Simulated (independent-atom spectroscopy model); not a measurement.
# Photoelectron survey of GdCo₅

Material: GdCo₅, density 8.854 g/cm³ (from a cell in the Crystallography Open Database). Simulated without chemical shifts from Dirac-Slater cross sections, dipole angular factors and TPP-2M paths; analyser transmission is flat. The TPP-2M gap parameter is set to 0, which shortens the paths if the solid is an insulator. Listed are full shells bound by more than 14 eV, with kinetic energy above 150 eV and area above 1 % of the strongest (a doublet is listed only if both partners pass the cuts on binding and kinetic energy, and then whole if its stronger partner passes 1 %); Auger lines and the 2s levels of N, O and F are left out, and shallow levels are bands in real solids.

Conditions: photon energy 1486.7 eV, 60° between source and analyser.

```csv
binding energy (eV),assignment,relative intensity
20.0,Gd 5p,2.4
58.9,Co 3p3/2,17.3
59.9,Co 3p1/2,9.0
101.0,Co 3s,11.3
142.6,Gd 4d,26.8
271.0,Gd 4p3/2,9.5
286.0,Gd 4p1/2,4.3
378.6,Gd 4s,3.5
778.1,Co 2p3/2,100.0
793.2,Co 2p1/2,50.9
925.1,Co 2s,35.2
1189.6,Gd 3d5/2,40.3
1221.9,Gd 3d3/2,25.9
```
